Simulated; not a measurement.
Crystal: LiO.

```
O Li
1.0
     2.53812    0.00000    0.00000
     0.00000    2.53812    0.00000
     0.00000    0.00000    2.53812
O Li
1 1
Direct
  0.00000 0.00000 0.00000
  0.50000 0.50000 0.50000
```

The cell comes from a database or a generator and needn't be the stable form of this composition.

```yaml
Program: an electronic-structure code
Task: relaxation of cell and atoms
Functional: B3LYP
Potentials_or_basis: built-in PAW
Cutoff: "420 eV (not typed: the program's choice for these potentials)"
k_mesh: 5 × 5 × 5
Occupations: fermi-dirac, width 0.05 eV
Spin: no spin polarisation
```

At the start: volume 8.18 Å³/atom.

Problem. Where does the relaxation end?

Solution. It ends after 7 steps and the volume is 7.43 Å³/atom (-9.1 %); space group Pm-3m (No. 221, to 0.05 Å).

Step by step:
| step | energy change (eV) | largest force (eV/Å) | volume (Å³) |
| --- | --- | --- | --- |
| 1 | 0.0000 | 0.0000 | 16.35 |
| 2 | -0.0284 | 0.0000 | 15.70 |
| 3 | -0.0436 | 0.0000 | 14.85 |
| 4 | -0.0433 | 0.0000 | 14.95 |
| 5 | -0.0396 | 0.0000 | 14.95 |
| 6 | -0.0401 | 0.0000 | 14.87 |
| 7 | -0.0401 | 0.0000 | 14.87 |

Final structure:
```xyz
2
Lattice="2.4588 0.0000 0.0000 0.0000 2.4588 0.0000 0.0000 0.0000 2.4588" Properties=species:S:1:pos:R:3 pbc="T T T"
O     0.0000    0.0000    0.0000
Li    1.2294    1.2294    1.2294
```

Caveat: the k mesh is coarse (spacing up to 0.50 Å⁻¹), so the values aren't converged, least of all with exact exchange; the plane-wave basis is chosen anew once the cell has moved, so the energies of steps on either side of that aren't comparable; the pressure holds a Pulay correction of +0.7 GPa for the finite cutoff; an odd number of electrons without spin polarisation forces a metal; a magnetic or distorted state may lie lower; the PAW data sets come from PBE, with cores solved anew for the run's functional, which leaves a small shift of forces and pressure.

Cost: a run of the B3LYP cell relaxation behind this (2 atoms in its input) took 31 s (wall time) on 2 threads of Intel Xeon Platinum 8259CL (Skylake/Cascade Lake), with a peak memory of 0.54 GiB. Command: `dft run input.yaml --threads 2 --pin off --max-ram 5632MiB --backend cpu --events-out ev --progress --plain --runs-dir out`. The host was shared with other jobs. The program was a development build.
